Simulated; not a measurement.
The system is CSO.

```
S O C
1.0
     2.60072   -3.62786    0.00000
     2.60072    3.62786    0.00000
    -0.93099    0.00000    4.14162
S O C
1 1 1
Direct
  0.31168 0.31168 0.99850
  0.78374 0.78374 0.43643
  0.58039 0.58039 0.24835
```

The cell comes from a database or a generator and needn't be the stable form of this composition.

```yaml
Program: an electronic-structure code
Task: relaxation of cell and atoms
Functional: PBEsol
Potentials_or_basis: built-in PAW
Cutoff: "420 eV (not typed: the program's choice for these potentials)"
k_mesh: 7 × 7 × 7
Occupations: fermi-dirac, width 0.05 eV
Spin: no spin polarisation
```

At the start: volume 26.05 Å³/atom.

Task: Where does the relaxation end?

Result: It ends after 17 steps and the volume is 24.61 Å³/atom (-5.5 %); space group Cm (No. 8, to 0.05 Å).

Step by step:
```csv
step,energy change (eV),largest force (eV/Å),volume (Å³)
1,0.0000,1.0777,78.15
2,-0.0059,0.3182,78.18
3,-0.0070,0.1102,78.14
4,-0.0078,0.1547,77.97
5,-0.0094,0.1191,77.38
6,-0.0106,0.0414,76.76
7,-0.0113,0.0036,76.34
8,-0.0097,0.0033,76.34
9,-0.0137,0.0381,74.48
10,-0.0131,0.0115,74.83
11,-0.0112,0.0110,74.83
12,-0.0134,0.0187,73.74
13,-0.0133,0.0089,73.77
14,-0.0132,0.0209,73.80
15,-0.0132,0.0200,73.84
16,-0.0132,0.0007,73.82
17,-0.0118,0.0005,73.82
```

Final structure:
```
CELL_PARAMETERS angstrom
2.71325 -3.34323 -0.02128
2.71325 3.34323 -0.02128
-1.00516 0.00000 4.07699
ATOMIC_POSITIONS crystal
S 0.31810 0.31810 0.99172
O 0.77690 0.77690 0.44196
C 0.58081 0.58081 0.24960
```

Caveat: the plane-wave basis is chosen anew once the cell has moved, so the energies of steps on either side of that aren't comparable; the PAW data sets come from PBE, with cores solved anew for the run's functional, which leaves a small shift of forces and pressure.

Cost: the PBEsol cell relaxation behind this (3 atoms in its input) took 88 s (wall time) on 2 threads of Arm Neoverse V2, with a peak memory of 0.42 GiB. Launch command: `dft run input.yaml --threads 2 --pin off --max-ram 5632MiB --backend cpu --events-out ev --progress --plain --runs-dir out`. The host was shared with other jobs. The program was a development build.
